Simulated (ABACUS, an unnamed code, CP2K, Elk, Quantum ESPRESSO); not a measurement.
## CaO: equilibrium volume by level of theory

Symmetry: Fm-3m, No. 225, cubic system. Conventional cell: a = 4.807 Å, b = 4.807 Å, c = 4.807 Å, α = 90.00°, β = 90.00°, γ = 90.00°. Ca (site symmetry m-3m) has 6 O at 2.40 Å as nearest neighbours. O (site symmetry m-3m) is surrounded by 6 Ca at 2.40 Å.

| rung | level | program and potentials | cutoff (eV) | k mesh | smearing | task | core time | chip | equilibrium volume (Å³/atom) | miss | notes |
| --- | --- | --- | --- | --- | --- | --- | --- | --- | --- | --- | --- |
| GGA + dispersion | PBE+D3(BJ) | unnamed code, all-electron LAPW, scalar-relativistic | - | 10 × 10 × 10 | fermi-dirac 0.05 | relaxation of cell and atoms | 11 s | Intel Xeon Platinum 8375C Ice Lake | 13.68 | -1.7 % | - |
| GGA | revPBE | unnamed code, all-electron LAPW, scalar-relativistic | - | 10 × 10 × 10 | fermi-dirac 0.05 | relaxation of cell and atoms | 11 s | Intel Xeon Platinum 8375C Ice Lake | 14.48 | +4.1 % | - |
| GGA + dispersion | PBE+D4 | unnamed code, all-electron LAPW, scalar-relativistic | - | 10 × 10 × 10 | fermi-dirac 0.05 | relaxation of cell and atoms | 13 s | Arm Neoverse V1 | 13.82 | -0.6 % | - |
| GGA + dispersion | BLYP+D4 | unnamed code, all-electron LAPW, scalar-relativistic | - | 10 × 10 × 10 | fermi-dirac 0.05 | relaxation of cell and atoms | 14 s | Arm Neoverse V1 | 13.93 | +0.1 % | - |
| GGA + dispersion | RPBE+D3(BJ) | unnamed code, all-electron LAPW, scalar-relativistic | - | 10 × 10 × 10 | fermi-dirac 0.05 | relaxation of cell and atoms | 19 s | Arm Neoverse V1 | 12.00 | -13.7 % | - |
| GGA | PBEsol | Quantum ESPRESSO, PseudoDojo 0.4.1 SR PBEsol standard | 1143 | 10 × 10 × 10 | fermi-dirac 0.05 | equation of state | - | Arm Neoverse V1 | 13.51 | -2.9 % | - |
| GGA | PBE | ABACUS, PseudoDojo NC SR 0.4.1 PBE standard, plane waves | 1143 | 10 × 10 × 10 | fermi-dirac 0.05 | equation of state | - | Intel Xeon Platinum 8488C Sapphire Rapids | 14.06 | +1.1 % | - |
| GGA | AM05 | Quantum ESPRESSO, PseudoDojo 0.4.1 SR PBE standard | 1143 | 10 × 10 × 10 | fermi-dirac 0.05 | equation of state | - | Arm Neoverse N1 | 13.65 | -1.9 % | potentials made for PBE |
| GGA | PBE | CP2K, POTENTIAL_UZH Ca GTH-PBE-q10, O GTH-PBE-q6; TZVP-MOLOPT-PBE-GTH basis | - | 10 × 10 × 10 | fermi-dirac 0.05 | equation of state | - | Arm Neoverse V1 | 14.22 | +2.2 % | atomic basis |
| GGA | PBE | Elk, all-electron APW+lo, large basis | - | 10 × 10 × 10 | fermi-dirac 0.05 | equation of state | - | Arm Neoverse V2 | (a) | ? | - |
| non-local van der Waals functional | optB88-vdW | Quantum ESPRESSO, PseudoDojo 0.4.1 SR PBE standard | 1143 | 10 × 10 × 10 | fermi-dirac 0.05 | equation of state | - | Arm Neoverse N1 | 13.82 | -0.6 % | potentials made for PBE |

Times are single runs on shared hosts and different chips, so they are rough; meshes, cutoffs and the tasks' sizes weigh on the time. All rows: no spin polarisation. Smearing widths are in eV. Meshes are those of the run's cell of 2 atoms unless a note names another. Relaxations start from the cell shown or near it and stop with a little pressure left. Misses use the values as printed. Runs on faulty files, with rough fits or with known faults for this quantity aren't shown. No row holds spin-orbit coupling.

Measured: 13.91 Å³/atom (a printed reference work). The runs are for a static lattice.

**Question.** Estimate the value left out from the other rows.

**Answer.** (a) 14.09 Å³/atom, miss +1.3 %.

The version of Quantum ESPRESSO was 7.5.
